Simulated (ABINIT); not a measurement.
# MgBr2 (P-3m1) in ABINIT: convergence with nband

Aim: find how far nband must go before the results for MgBr2 settle, at BLYP. This setting moves, with any that are tied to it; all else stays.

All numbers are computed with ABINIT 10.8.3 (patched build); they aren't measurements. Logs are shortened: lines on timing, memory, paths and dates and some standing lists are left out, and cuts for length are marked. The log counts tension as positive stress, the text compression.

## (1) The crystal as given

Symmetry: P-3m1, No. 164, trigonal system. The conventional cell has a = 3.810 Å, b = 3.810 Å, c = 6.260 Å, α = 90.00°, β = 90.00°, γ = 120.00°. Around Br (site symmetry 3m) lie 3 Mg at 2.70 Å. Mg (site symmetry -3m) is surrounded by 6 Br at 2.70 Å.

## (2) With nband 13

File run.abi:

```
# Pseudopotentials
pp_dirpath "./"
pseudos "Br.upf, Mg.upf"

# Structure
acell 3*1.0 Angstrom
rprim
     3.8100000000     0.0000000000     0.0000000000
    -1.9050000000     3.2995567884     0.0000000000
     0.0000000000     0.0000000000     6.2600000000
ntypat 2
znucl 35 12
natom 3
typat 1 1 2
xred
     0.6666666667     0.3333333333     0.7500000000
     0.3333333333     0.6666666667     0.2500000000
     0.0000000000     0.0000000000     0.0000000000

# Plane-wave basis
ecut 42.0

# k points
kptopt 1
ngkpt 7 7 4
nshiftk 1
shiftk 0.0 0.0 0.0

# Exchange and correlation
ixc -106131

# Bands and occupations
nband 13
occopt 7
tsmear 0.05 eV

# SCF cycle
nstep 100
tolvrs 1.0e-10

# Output
iomode 3
prtwf 0
prtden 0
prteig 0
prtebands 0
enunit 1
```

Potentials or basis: unnamed-code NC PBE.

Launch:

```console
$ abinit run.abi > log 2>&1
```

run.abo:

```text
[... set-up lines left out ...]
 ETOT  1  -98.571568123354    -9.857E+01 2.602E-01 2.094E+02
 ETOT  2  -98.630925031786    -5.936E-02 1.688E-02 6.082E+00
 ETOT  3  -98.631582134940    -6.571E-04 4.776E-04 5.855E-01
 ETOT  4  -98.631604358347    -2.222E-05 9.277E-05 2.777E-02
 ETOT  5  -98.631605397986    -1.040E-06 9.148E-06 2.831E-03
 ETOT  6  -98.631605512344    -1.144E-07 2.009E-06 1.743E-04
 ETOT  7  -98.631605518807    -6.462E-09 1.309E-06 8.827E-06
 ETOT  8  -98.631605519101    -2.942E-10 3.038E-07 1.720E-06
 ETOT  9  -98.631605519146    -4.484E-11 2.030E-07 1.303E-08
 ETOT 10  -98.631605519149    -3.155E-12 4.791E-08 3.689E-10
 ETOT 11  -98.631605519154    -4.889E-12 3.217E-08 7.172E-12

 At SCF step   11       vres2   =  7.17E-12 < tolvrs=  1.00E-10 =>converged.

 Cartesian components of stress tensor (hartree/bohr^3)
  sigma(1 1)= -1.07219749E-04  sigma(3 2)=  0.00000000E+00
  sigma(2 2)= -1.07219749E-04  sigma(3 1)=  0.00000000E+00
  sigma(3 3)= -5.01734738E-05  sigma(2 1)=  0.00000000E+00

--- !ResultsGS
iteration_state: {dtset: 1, }
comment   : Summary of ground state results
lattice_vectors:
- [  7.1998565,   0.0000000,   0.0000000, ]
- [ -3.5999283,   6.2352587,   0.0000000, ]
- [  0.0000000,   0.0000000,  11.8296855, ]
lattice_lengths: [   7.19986,    7.19986,   11.82969, ]
lattice_angles: [ 90.000,  90.000, 120.000, ] # degrees, (23, 13, 12)
lattice_volume:   5.3106969E+02
convergence: {deltae: -4.889E-12, res2:  7.172E-12, residm:  3.217E-08, diffor: null, }
etotal    :  -9.86316055E+01
entropy   :   0.00000000E+00
fermie    :   1.30922688E-01
cartesian_stress_tensor: # hartree/bohr^3
- [ -1.07219749E-04,   0.00000000E+00,   0.00000000E+00, ]
- [  0.00000000E+00,  -1.07219749E-04,   0.00000000E+00, ]
- [  0.00000000E+00,   0.00000000E+00,  -5.01734738E-05, ]
pressure_GPa:   2.5951E+00
xred      :
- [  6.6667E-01,   3.3333E-01,   7.5000E-01, Br]
- [  3.3333E-01,   6.6667E-01,   2.5000E-01, Br]
- [  0.0000E+00,   0.0000E+00,   0.0000E+00, Mg]
cartesian_forces: # hartree/bohr
- [ -0.00000000E+00,  -0.00000000E+00,   5.55969714E-03, ]
- [ -0.00000000E+00,  -0.00000000E+00,  -5.55969714E-03, ]
- [ -0.00000000E+00,  -0.00000000E+00,  -0.00000000E+00, ]
force_length_stats: {min:   0.00000000E+00, max:   5.55969714E-03, mean:   3.70646476E-03, }
...

 Integrated electronic density in atomic spheres:
 ------------------------------------------------
 Atom  Sphere_radius  Integrated_density
    1        2.00000          4.25150226
    2        2.00000          4.25150226
    3        2.00000          8.24731212
================================================================================

 ----iterations are completed or convergence reached----

 Mean square residual over all n,k,spin=   89.002E-12; max=  32.174E-09
 reduced coordinates (array xred) for    3 atoms
       0.666666666667      0.333333333333      0.750000000000
       0.333333333333      0.666666666667      0.250000000000
       0.000000000000      0.000000000000      0.000000000000
 rms dE/dt=  3.1004E-02; max dE/dt=  6.5769E-02; dE/dt below (all hartree)
    1       0.000000000000      0.000000000000     -0.065769468966
    2       0.000000000000      0.000000000000      0.065769468966
    3       0.000000000000      0.000000000000      0.000000000000

 cartesian coordinates (angstrom) at end:
    1      1.90500000000000     1.09985226280000     4.69500000000000
    2      0.00000000000000     2.19970452560000     1.56500000000000
    3      0.00000000000000     0.00000000000000     0.00000000000000

 cartesian forces (hartree/bohr) at end:
    1     -0.00000000000000    -0.00000000000000     0.00555969714479
    2     -0.00000000000000    -0.00000000000000    -0.00555969714479
    3     -0.00000000000000    -0.00000000000000    -0.00000000000000
 frms,max,avg= 2.6208664E-03 5.5596971E-03   0.000E+00  0.000E+00  0.000E+00 h/b

 cartesian forces (eV/Angstrom) at end:
    1     -0.00000000000000    -0.00000000000000     0.28589112192111
    2     -0.00000000000000    -0.00000000000000    -0.28589112192111
    3     -0.00000000000000    -0.00000000000000    -0.00000000000000
 frms,max,avg= 1.3477037E-01 2.8589112E-01   0.000E+00  0.000E+00  0.000E+00 e/A
 length scales=  1.889726125908  1.889726125908  1.889726125908 bohr
              =  1.000000000000  1.000000000000  1.000000000000 angstroms
 Fermi (or HOMO) energy (eV) =   3.56259   Average Vxc (eV)=  -8.35289
 Eigenvalues (   eV  ) for nkpt=  28  k points:
 kpt#   1, nband= 13, wtk=  0.00510, kpt=  0.0000  0.0000  0.0000 (reduced coord)
 -72.61326  -39.46569  -39.46569  -39.45771  -11.72802  -11.09618   -1.37698    1.65484
   1.65484    2.03656    2.03656    2.09115    6.42834
 prteigrs : prtvol=0 or 1, do not print more k-points.

--- !EnergyTerms
iteration_state     : {dtset: 1, }
comment             : Components of total free energy in Hartree
kinetic             :  4.26053396364107E+01
hartree             :  3.07303975800691E+01
xc                  : -2.60871920304071E+01
Ewald energy        : -4.49801512799927E+01
psp_core            :  9.95133041825830E-01
local_psp           : -8.92844785775987E+01
non_local_psp       : -1.26106538894608E+01
internal            : -9.86316055191537E+01
'-kT*entropy'       : -4.45134495721935E-18
total_energy        : -9.86316055191537E+01
total_energy_eV     : -2.68390271384292E+03
band_energy         : -1.54271652160446E+01
...

 Cartesian components of stress tensor (hartree/bohr^3)
  sigma(1 1)= -1.07219749E-04  sigma(3 2)=  0.00000000E+00
  sigma(2 2)= -1.07219749E-04  sigma(3 1)=  0.00000000E+00
  sigma(3 3)= -5.01734738E-05  sigma(2 1)=  0.00000000E+00

-Cartesian components of stress tensor (GPa)         [Pressure=  2.5951E+00 GPa]
- sigma(1 1)= -3.15451392E+00  sigma(3 2)=  0.00000000E+00
- sigma(2 2)= -3.15451391E+00  sigma(3 1)=  0.00000000E+00
- sigma(3 3)= -1.47615456E+00  sigma(2 1)=  0.00000000E+00

== END DATASET(S) ==============================================================
================================================================================

 -outvars: echo values of variables after computation  --------
            acell      1.8897261259E+00  1.8897261259E+00  1.8897261259E+00 Bohr
           etotal     -9.8631605519E+01
            fcart     -0.0000000000E+00 -0.0000000000E+00  5.5596971448E-03
                      -0.0000000000E+00 -0.0000000000E+00 -5.5596971448E-03
                      -0.0000000000E+00 -0.0000000000E+00 -0.0000000000E+00
            rprim      3.8100000000E+00  0.0000000000E+00  0.0000000000E+00
                      -1.9050000000E+00  3.2995567884E+00  0.0000000000E+00
                       0.0000000000E+00  0.0000000000E+00  6.2600000000E+00
           strten     -1.0721974868E-04 -1.0721974866E-04 -5.0173473795E-05
                       0.0000000000E+00  0.0000000000E+00  0.0000000000E+00
           xangst      1.9050000000E+00  1.0998522628E+00  4.6950000000E+00
                       1.1749392102E-16  2.1997045256E+00  1.5650000000E+00
                       0.0000000000E+00  0.0000000000E+00  0.0000000000E+00
             xred      6.6666666667E-01  3.3333333333E-01  7.5000000000E-01
                       3.3333333333E-01  6.6666666667E-01  2.5000000000E-01
                       0.0000000000E+00  0.0000000000E+00  0.0000000000E+00
 Calculation completed.
```

Wall time 83 s (1 thread of Arm Neoverse V2, shared host); peak memory 0.13 GiB.

What came out:

```
Free energy                                           : -2683.9027 eV
Pressure                                              : 2.6 GPa
Largest force                                         : 0.286 eV/Å
Band gap on the k mesh                                : 4.34 eV, direct
Valence electrons inside the program's atomic spheres : Br 4.25; Mg 8.25
```

## (3) With nband 14

run.abi, as its differences from that of step 2:

```diff
@@ -32,3 +32,3 @@
 # Bands and occupations
-nband 13
+nband 14
 occopt 7
```

Potentials or basis: unnamed-code NC PBE.

Launch:

```console
$ abinit run.abi > log 2>&1
```

Wall time 88 s (1 thread of Arm Neoverse V2, shared host); peak memory 0.14 GiB.

Results (log left out):

- Free energy: -2683.9027 eV
- Pressure: 2.6 GPa
- Largest force: 0.286 eV/Å
- Band gap on the k mesh: 4.34 eV, direct
- Valence electrons inside the program's atomic spheres: Br 4.25; Mg 8.25

## (4) With nband 15

run.abi, as its differences from that of step 3:

```diff
@@ -32,3 +32,3 @@
 # Bands and occupations
-nband 14
+nband 15
 occopt 7
```

Launch:

```console
$ abinit run.abi > log 2>&1
```

Wall time 97 s (1 thread of Arm Neoverse V2, shared host); peak memory 0.14 GiB.

The run converged. Its results:

```yaml
Free_energy: -2683.9027 eV
Pressure: 2.6 GPa
Largest_force: 0.286 eV/Å
Band_gap_on_the_k_mesh: 4.34 eV, direct
Valence_electrons_inside_the_program's_atomic_spheres: Br 4.25; Mg 8.25
```

## (5) With nband 16

run.abi, as its differences from that of step 4:

```diff
@@ -32,3 +32,3 @@
 # Bands and occupations
-nband 15
+nband 16
 occopt 7
```

Launch:

```console
$ abinit run.abi > log 2>&1
```

Run time: 1.7 min. Hardware: 1 thread of Arm Neoverse V2, shared host; peak memory 0.14 GiB.

Results (log left out):

```yaml
Free_energy: -2683.9027 eV
Pressure: 2.6 GPa
Largest_force: 0.286 eV/Å
Band_gap_on_the_k_mesh: 4.34 eV, direct
Valence_electrons_inside_the_program's_atomic_spheres: Br 4.25; Mg 8.25
```

## (6) With nband 17

run.abi, as its differences from that of step 5:

```diff
@@ -32,3 +32,3 @@
 # Bands and occupations
-nband 16
+nband 17
 occopt 7
```

Potentials or basis: unnamed-code NC PBE.

Launch:

```console
$ abinit run.abi > log 2>&1
```

It took 1.8 min on 1 thread of Arm Neoverse V2, shared host; peak memory 0.15 GiB.

The run converged. Its results:

- Free energy: -2683.9027 eV
- Pressure: 2.6 GPa
- Largest force: 0.286 eV/Å
- Band gap on the k mesh: 4.34 eV, direct
- Valence electrons inside the program's atomic spheres: Br 4.25; Mg 8.25

## (7) With nband 20

run.abi, as its differences from that of step 6:

```diff
@@ -32,3 +32,3 @@
 # Bands and occupations
-nband 17
+nband 20
 occopt 7
```

Launch:

```console
$ abinit run.abi > log 2>&1
```

Run time: 2.2 min. Hardware: 1 thread of Arm Neoverse V2, shared host; peak memory 0.15 GiB.

It converged, with:

```
Free energy                                           : -2683.9027 eV
Pressure                                              : 2.6 GPa
Largest force                                         : 0.286 eV/Å
Band gap on the k mesh                                : 4.34 eV, direct
Valence electrons inside the program's atomic spheres : Br 4.25; Mg 8.25
```

## (8) With nband 26

run.abi, as its differences from that of step 7:

```diff
@@ -32,3 +32,3 @@
 # Bands and occupations
-nband 20
+nband 26
 occopt 7
```

Launch:

```console
$ abinit run.abi > log 2>&1
```

It took 3 min on 1 thread of Arm Neoverse V2, shared host; peak memory 0.17 GiB.

Results (log left out):

```
Free energy                                           : -2683.9027 eV
Pressure                                              : 2.6 GPa
Largest force                                         : 0.286 eV/Å
Band gap on the k mesh                                : 4.34 eV, direct
Valence electrons inside the program's atomic spheres : Br 4.25; Mg 8.25
```

## (9) Summary

```csv
nband,"energy less the tightest run, at zero smearing (meV/atom)",SCF cycles,CPU time (s),peak memory (GiB)
13,0.00,11,83,0.13
14,0.00,11,88,0.14
15,0.00,11,97,0.14
16,0.00,11,100,0.14
17,0.00,11,110,0.15
20,0.00,11,130,0.15
26,0.00,11,180,0.17
```

Against the tightest run, the energy stays within 1 meV/atom from 13 on. The tightest run that finished is the yardstick and may itself not be fully converged.

Caveats: the potentials were made for another functional, which shifts forces and pressure; the cell's inner coordinates are idealised or old, which leaves forces on the atoms; this functional lacks dispersion, which binds the layers, so the pressure and a relaxed spacing across them are unreliable.
